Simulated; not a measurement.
Starting structure of a cell relaxation (symmetry kept):

```cif
data_structure
_symmetry_space_group_name_H-M 'P 1'
_symmetry_Int_Tables_number 1
_cell_length_a 6.0436
_cell_length_b 6.0436
_cell_length_c 6.0436
_cell_angle_alpha 149.518
_cell_angle_beta 149.518
_cell_angle_gamma 43.649
_cell_volume 56.64
loop_
_atom_site_label
_atom_site_type_symbol
_atom_site_fract_x
_atom_site_fract_y
_atom_site_fract_z
_atom_site_occupancy
Hf1 Hf 0.34357 0.34357 0.00000 1
Hf2 Hf 0.65643 0.65643 0.00000 1
Cu1 Cu 0.00000 0.00000 0.00000 1
```

All numbers below come from DFT PBE, scalar-relativistic, plane waves, PAW.

Settings: cutoff 420 eV, Γ-centred mesh 18×18×18 on the computed 3-atom cell, Gaussian smearing of 0.10 eV; no spin polarisation.

Question: What does it relax to?

Answer: The volume drops by 0.01 Å³/atom to 18.87 Å³/atom, and the energy changes by under 0.1 meV/atom. Final structure:
```
Hf Cu
1.0
    -1.59071    1.59071    5.59348
     1.59071   -1.59071    5.59348
     1.59071    1.59071   -5.59348
Hf Cu
2 1
Direct
  0.34359 0.34359 0.00000
  0.65641 0.65641 0.00000
  0.00000 0.00000 0.00000
```

Spin–orbit coupling is left out, which can shift energies with elements as heavy as these.

A run of the PBE cell relaxation behind this (3 atoms in its input) took 4.1 min on one thread of Intel Xeon Platinum 8488C (Sapphire Rapids). Command: `dft run input.yaml --threads 1 --pin off --max-ram 2560MiB --backend cpu --events-out ev --progress --plain --runs-dir out`. The host was shared, and the program was a development build.
